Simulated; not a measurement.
**BiF$_{3}$: what symmetry allows forces and stress to be**

```
CELL_PARAMETERS angstrom
0.00000 2.89265 2.89265
2.89265 0.00000 2.89265
2.89265 2.89265 0.00000
ATOMIC_POSITIONS crystal
Bi 0.00000 0.00000 0.00000
F 0.50000 0.50000 0.50000
F 0.25000 0.25000 0.25000
F 0.71111 0.78889 0.78889
```

Theory: DFT PBEsol, scalar-relativistic, plane waves, PAW.

Settings: cutoff 420 eV, Γ-centred mesh 8×8×8 on the computed 4-atom cell, Gaussian smearing of 0.02 eV; no spin polarisation.

This distorted cell has space group Imm2, with 4 operations.

Question: Without a calculation: in which directions can each atom feel a force?

Answer: A force must be left unchanged by every operation that keeps its atom in place, so it lies in the space that those operations leave fixed. Atoms that the group maps onto each other feel forces of one size.
```
atom site symmetry operations at the site equivalent to atom allowed force (Cartesian)
 Bi1            mm2                       4                   1   along (1.00, 0.00, 0.00)
  F2            mm2                       4                   2   along (1.00, 0.00, 0.00)
  F3            mm2                       4                   3   along (1.00, 0.00, 0.00)
  F4            mm2                       4                   4   along (1.00, 0.00, 0.00)
```

That leaves 4 independent force components of 12, tied by 1 condition that the forces sum to zero, so 3 remain. A relaxation in this cell that keeps the symmetry moves the atoms in these directions alone.

Question: And the stress tensor?

Answer: It must be invariant under the point group, which leaves 3 independent components: xz, xy vanish; yy = zz.

Question: Do the computed values obey this?

Answer: Yes. Forces (eV/Å):
```
Bi1  0.020  0.000  0.000
F2   0.643  0.000  0.000
F3   0.435  0.000  0.000
F4  -1.098  0.000  0.000
```

Stress (GPa, compression positive, xx yy zz yz xz xy): -4.85 -4.59 -4.59 -2.60 0.00 0.00. The program imposes the same operations on density, forces and stress, so this confirms the analysis and is no independent test of the calculation.

Spin–orbit coupling is left out, which can shift energies with elements as heavy as these.

Time and hardware: the PBEsol single point behind this (4 atoms in its input) needed 12 s of wall time on one thread (processor not recorded). Launch command: `dft run input.yaml --threads 1 --pin off --max-ram 1331MiB --backend cpu --events-out ev --progress --plain --runs-dir out`. The program was a development build.
